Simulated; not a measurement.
# SrHg: other elements on the same sites

The task here is to estimate one member of a computed series from the others.

Computed with an electronic-structure code (DFT PBEsol, scalar-relativistic, plane waves, PAW, unless a step's input says otherwise).

## The starting structure

Symmetry: Pm-3m, No. 221, cubic system. The conventional cell has a = 3.963 Å, b = 3.963 Å, c = 3.963 Å, α = 90.00°, β = 90.00°, γ = 90.00°. Sr (site symmetry m-3m) is surrounded by 8 Hg at 3.43 Å. Hg (site symmetry m-3m) is surrounded by 8 Sr at 3.43 Å.

Coordinates:

```
Sr Hg
1.0
     3.96300    0.00000    0.00000
     0.00000    3.96300    0.00000
     0.00000    0.00000    3.96300
Sr Hg
1 1
Direct
  0.50000 0.50000 0.50000
  0.00000 0.00000 0.00000
```

Source of the structure: the Materials Project (structure only).

Set-up of the first run:

(A quick probe on a coarse mesh, which set the mesh and smearing, is not shown.)

input.yaml reads:

```yaml
crystal:
  lattice:
    - [3.96299693, 0.0, 0.0]
    - [0.0, 3.96299693, 0.0]
    - [0.0, 0.0, 3.96299693]
  atoms:
    - { symbol: Sr, position: [0.5, 0.5, 0.5] }
    - { symbol: Hg, position: [0.0, 0.0, 0.0] }
basis:
  ecutwfc: 420
kpoints:
  mp_grid: { grid: [10, 10, 10] }
hamiltonian:
  xc: pbesol
scf:
  occupations: { method: gaussian, width: 0.1 }
output:
  forces: true
  stress: true
  eigenvalues: true
relax:
  adjacent_minimum: "off"
  f_tol: 0.005
  max_steps: 80
  cell: { stress_tol: 0.05 }
```

Steps of the session up to this table: Full relaxation; Quick check of gap, pressure and forces (SrTl); Full relaxation (SrTl); Probe: one point at the start (CaCd); Relaxing cell and atoms (CaCd); Quick check of gap, pressure and forces (BaHg); The relaxation (BaHg).

One of the session's tables, all rows but one given; the rest of the session is left out.

Lengths are those of the vectors of the cell that was run:

```
            swap  volume (Å³/atom)  a (Å)  b (Å)  c (Å)  ΔH_f (eV/atom)
            none             30.14  3.921  3.921  3.921          -0.583
         Hg → Tl             32.56  4.023  4.023  4.023          -0.477
Hg → Cd, Sr → Ca                 ?      ?      ?      ?               ?
         Sr → Ba             34.12  4.086  4.086  4.086          -0.572
```

Q: Estimate the row for Hg → Cd, Sr → Ca from the others.

As computed: volume (Å³/atom): 26.73; a (Å): 3.767; b (Å): 3.767; c (Å): 3.767; ΔH_f (eV/atom): -0.359. In the column «volume (Å³/atom)» it is the lowest.

Lengths are those of the computed cell. Formation energies count from the elements' standard states in the same functional (gases as molecules), at zero temperature and without zero-point motion.

Wall-clock times with 2 atoms in the input: PBEsol single point (4 runs), 1 to 1.4 s each; PBEsol cell relaxation (4 runs), 10 to 20 s each. They ran on one thread (processor not recorded). This isn't a like-for-like benchmark. The program was a development build.
